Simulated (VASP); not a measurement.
# YbSb: single point with PBE

Crystal: YbSb.

```xyz
2
Lattice="0.0000 2.9411 2.9411 2.9411 0.0000 2.9411 2.9411 2.9411 0.0000" Properties=species:S:1:pos:R:3 pbc="T T T"
Yb    0.0000    0.0000    0.0000
Sb    2.9411    2.9411    2.9411
```

The cell isn't the ideal one: volume scaled by 0.98.

```
Program                : VASP 6.6.1
Task                   : single point
Functional             : PBE
Potentials or basis    : VASP PAW PBE potentials, release 64 (Yb, Sb)
Cutoff                 : 520 eV
k mesh                 : 11 × 11 × 11
Occupations            : fermi-dirac, width 0.05 eV
Spin                   : no spin polarisation
Dipole correction      : no
Further INCAR settings : ALGO = Fast; EDIFF = 1e-07; NBANDS = 22
```

| Property | Result |
| --- | --- |
| Pressure | 10.9 GPa |
| Band gap on the k mesh | none (metal or under the smearing width) |

Levels at points of the mesh, in eV from the Fermi level:
```tsv
k point	band 11	band 12	band 13	band 14	band 15	band 16	band 17	band 18	band 19	band 20
(0.00, 0.00, 0.00)	-0.34	-0.34	2.01	2.01	2.01	2.48	2.48	2.48	3.53	3.53
```

It took 2.7 min on 1 thread of AMD EPYC 9R45 (Zen 5), with other jobs on the host, peak memory 0.21 GiB.

Caveat: without U or exact exchange the f levels are misplaced, which can close gaps and shift moments and volumes. Spin-orbit coupling is left out, which matters for the levels of Sb, Yb.
